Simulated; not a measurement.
# MgTe (Fm-3m): notebook, part 2 of 2

Earlier steps stand in the parts before.

## Step 3: Relaxation of cell and atoms, BLYP+D4

File input.yaml:

```yaml
crystal:
  lattice:
    - [0.0, 2.97239522, 2.97239522]
    - [2.97239522, 0.0, 2.97239522]
    - [2.97239522, 2.97239522, 0.0]
  atoms:
    - { symbol: Te, position: [0.5, 0.5, 0.5] }
    - { symbol: Mg, position: [0.0, 0.0, 0.0] }
hamiltonian:
  xc: blyp
  pseudopotentials: { kind: paw }
  dispersion: d4
kpoints:
  mp_grid: { grid: [8, 8, 8] }
scf:
  occupations: { method: fermi_dirac, width: 0.05 }
output:
  forces: true
  stress: true
  eigenvalues: true
relax:
  f_tol: 0.01
  max_steps: 40
  cell: { stress_tol: 0.05 }
```

Potentials or basis: built-in PAW.

The run is started by

```
$ dft run input.yaml --threads 2 --pin off --max-ram 5632MiB --backend cpu --events-out ev --progress --plain --runs-dir out
```

What it wrote:

```text
Warning: RAYON_NUM_THREADS=2 ignored (pool sized by the plan → 2); use --threads N
Engine: dft, aarch64-unknown-linux-gnu
Pseudopotentials: kind: paw
Pseudopotential: Te, paw, valence charge 16, recommended cutoff 420 eV (normal), Te.paw
Pseudopotential: Mg, paw, valence charge 10, recommended cutoff 420 eV (normal), Mg.paw
Functional definition: BLYP
  parameter beta = 0.0042
  parameter a = 0.04918
  parameter b = 0.132
  parameter c = 0.2533
  parameter d = 0.349
  exchange = b88_x(beta = beta)
  correlation = lyp_c(a = a, b = b, c = c, d = d)
Crystal: 2 atoms, lattice volume = 52.523 Å³
[... 83 lines left out ...]
  atom   2  Mg    -0.00000000     0.00000000     0.00000000
  max |Σ_I F_I| component: 1.33e-29 eV/Å
--- Stress (GPa, compression-positive) ---
       -0.012350      -0.000000      -0.000000
       -0.000000      -0.012350      -0.000000
       -0.000000      -0.000000      -0.012350
  P = ⅓ Tr σ = -0.0123 GPa (-0.123 kbar)
--- Band table (eV; the first three rows and the last of 29) ---
  k-point 0: bands = ["-68.0150", "-34.9597", "-34.9597", "-34.9597", "-27.2278", "-27.2278", "-27.2149", "-27.2149", "-27.2149", "-3.1746", "8.3309", "8.3309", "8.3309", "10.7717", "14.6015", "14.6015", "14.6015"]
  k-point 1: bands = ["-68.0150", "-34.9598", "-34.9597", "-34.9597", "-27.2277", "-27.2277", "-27.2148", "-27.2147", "-27.2147", "-3.0443", "7.1508", "8.2417", "8.2417", "11.6408", "14.4630", "14.7419", "14.7419"]
  k-point 2: bands = ["-68.0150", "-34.9602", "-34.9598", "-34.9598", "-27.2275", "-27.2275", "-27.2145", "-27.2141", "-27.2141", "-2.6896", "5.4123", "8.0502", "8.0502", "12.0669", "13.8949", "13.8949", "15.0052"]
  k-point 28: bands = ["-68.0149", "-34.9603", "-34.9603", "-34.9602", "-27.2283", "-27.2267", "-27.2138", "-27.2138", "-27.2118", "-1.6562", "5.1573", "5.1573", "5.6072", "11.6537", "13.8190", "15.0724", "15.0724"]
--- Relaxed structure (3 steps of the walk, 3 accepted, 1 SCFs on fresh bases) ---
  F+E_penalty+E_count = -8927.00320042 eV   max|allowed force component| = 7.034e-30 eV/Å   (the final SCF, on the basis selected at the relaxed cell)
  cell:  # Å, volume = 51.4645 Å³
    - [-8.789516756744892e-34, 2.9522922492124257, 2.9522922492124257]
    - [2.9522922492124257, -6.878752244409045e-34, 2.9522922492124257]
    - [2.9522922492124257, 2.9522922492124257, 2.165533113980626e-34]
  atoms:
    - { symbol: Te, position: [0.5, 0.5, 0.5] }
    - { symbol: Mg, position: [3.712148897797581e-36, -1.3498723264903327e-36, -1.0798978611777338e-35] }
```

Wall time 3.9 s (2 threads of Arm Neoverse V1, shared host); peak memory 0.32 GiB.

What came out:

* Free energy: -8927.0032 eV
* Relaxed volume: 25.73 Å³/atom
* Relaxed cell: a = 4.175 Å, b = 4.175 Å, c = 4.175 Å, α = 60.00°, β = 60.00°, γ = 60.00°
* Space group after relaxing (to 0.05 Å): Fm-3m (No. 225)
* Energy gained by relaxing: 1.7 meV/atom
* Ionic steps: 4
* Pressure after relaxing: 0.0 GPa
* Band gap on the k mesh: 0.53 eV, indirect (least direct gap 2.33 eV)

Step by step:
```
step  energy change (eV)  largest force (eV/Å)  volume (Å³)
   1              0.0000                0.0000        52.52
   2             -0.0032                0.0000        51.10
   3             -0.0035                0.0000        51.46
   4             -0.0034                0.0000        51.46
```

Final structure:
```
CELL_PARAMETERS angstrom
0.00000 2.95229 2.95229
2.95229 0.00000 2.95229
2.95229 2.95229 0.00000
ATOMIC_POSITIONS crystal
Te 0.50000 0.50000 0.50000
Mg 0.00000 0.00000 0.00000
```

Levels at points of the mesh, in eV from the valence-band top:
| k point | band 9 | band 10 | band 11 | band 12 | band 13 | band 14 | band 15 | band 16 | band 17 |
| --- | --- | --- | --- | --- | --- | --- | --- | --- | --- |
| (0.00, 0.00, 0.00) | -35.55 | -11.51 | 0.00 | 0.00 | 0.00 | 2.44 | 6.27 | 6.27 | 6.27 |
| (0.00, 0.00, -0.50) | -35.54 | -10.36 | -4.82 | -0.51 | -0.51 | 3.52 | 4.63 | 4.63 | 6.23 |
| (0.00, -0.50, -0.50) | -35.54 | -10.03 | -4.03 | -1.80 | -1.80 | 0.53 | 3.42 | 10.29 | 10.29 |

Caveat: the plane-wave basis is chosen anew once the cell has moved, so the energies of steps on either side of that aren't comparable; spin-orbit coupling is left out, which moves the levels of the heavy elements; the PAW data sets come from PBE, with cores solved anew for the run's functional, which leaves a small shift of forces and pressure. A k mesh can miss the band edges.

## Step 4: Single point, PBE

File input.yaml:

```yaml
crystal:
  lattice:
    - [0.0, 2.97239522, 2.97239522]
    - [2.97239522, 0.0, 2.97239522]
    - [2.97239522, 2.97239522, 0.0]
  atoms:
    - { symbol: Te, position: [0.5, 0.5, 0.5] }
    - { symbol: Mg, position: [0.0, 0.0, 0.0] }
hamiltonian:
  xc: pbe
  pseudopotentials: { kind: paw }
kpoints:
  mp_grid: { grid: [8, 8, 8] }
scf:
  occupations: { method: gaussian, width: 0.029 }
output:
  forces: true
  stress: true
  eigenvalues: true
```

The run is started by

```
$ dft run input.yaml --threads 2 --pin off --max-ram 5632MiB --backend cpu --events-out ev --progress --plain --runs-dir out
```

Wall time 0.94 s (2 threads of Arm Neoverse V1, shared host); peak memory 0.31 GiB.

It converged, with:

```yaml
Free_energy: -8905.3928 eV
Pressure: 0.7 GPa
Band_gap_on_the_k_mesh: 0.46 eV, indirect (least direct gap 2.20 eV)
```

Levels at points of the mesh, in eV from the valence-band top:
```csv
k point,band 11,band 12,band 13,band 14,band 15,band 16
"(0.00, 0.00, 0.00)",0.00,0.00,0.00,2.20,6.03,6.03
"(0.00, 0.00, -0.50)",-4.84,-0.51,-0.51,3.19,4.47,4.47
"(0.00, -0.50, -0.50)",-4.08,-1.81,-1.81,0.46,3.11,10.05
```

Caveat: spin-orbit coupling is left out, which moves the levels of the heavy elements. A k mesh can miss the band edges.

## Step 5: Single point, PBE

input.yaml: that of step 4 with these lines changed.

```diff
@@ -14,3 +14,3 @@
 scf:
-  occupations: { method: gaussian, width: 0.029 }
+  occupations: { method: gaussian, width: 0.03 }
 output:
```

The run is started by

```
$ dft run input.yaml --threads 2 --pin off --max-ram 5632MiB --backend cpu --events-out ev --progress --plain --runs-dir out
```

Wall time 1.4 s (2 threads of Arm Neoverse V1, shared host); peak memory 0.31 GiB.

Results (log left out):

```yaml
Free_energy: -8905.3928 eV
Pressure: 0.7 GPa
Band_gap_on_the_k_mesh: 0.46 eV, indirect (least direct gap 2.20 eV)
```

Levels at points of the mesh, in eV from the valence-band top:
| k point | band 10 | band 11 | band 12 | band 13 | band 14 | band 15 | band 16 | band 17 |
| --- | --- | --- | --- | --- | --- | --- | --- | --- |
| (0.00, 0.00, 0.00) | -11.43 | 0.00 | 0.00 | 0.00 | 2.20 | 6.03 | 6.03 | 6.03 |
| (0.00, 0.00, -0.50) | -10.29 | -4.84 | -0.51 | -0.51 | 3.19 | 4.47 | 4.47 | 6.09 |
| (0.00, -0.50, -0.50) | -9.95 | -4.08 | -1.81 | -1.81 | 0.46 | 3.11 | 10.05 | 10.05 |

Caveat: spin-orbit coupling is left out, which moves the levels of the heavy elements.

## Step 6: Overview

```csv
task,level,cell,smearing,gap on the mesh (eV),pressure (GPa),relaxed volume (Å³/atom)
relaxation of cell and atoms,BLYP+D3(BJ),relaxed,fermi-dirac 0.05 eV,0.56,0.0,24.83
relaxation of cell and atoms,BLYP+D4,relaxed,fermi-dirac 0.05 eV,0.53,0.0,25.73
single point,PBE,as given,gaussian 0.029 eV,0.46,0.7,-
single point,PBE,as given,gaussian 0.03 eV,0.46,0.7,-
```

Alike in all rows: potentials or basis built-in PAW; no spin polarisation; k mesh 8 × 8 × 8; cutoff (eV) 420.

Caveats: spin-orbit coupling is left out, which moves the levels of the heavy elements; the plane-wave basis is chosen anew once the cell has moved, so the energies of steps on either side of that aren't comparable (some runs); the PAW data sets come from PBE, with cores solved anew for the run's functional, which leaves a small shift of forces and pressure (some runs).

Absolute energies hang on the potentials; compare differences alone.
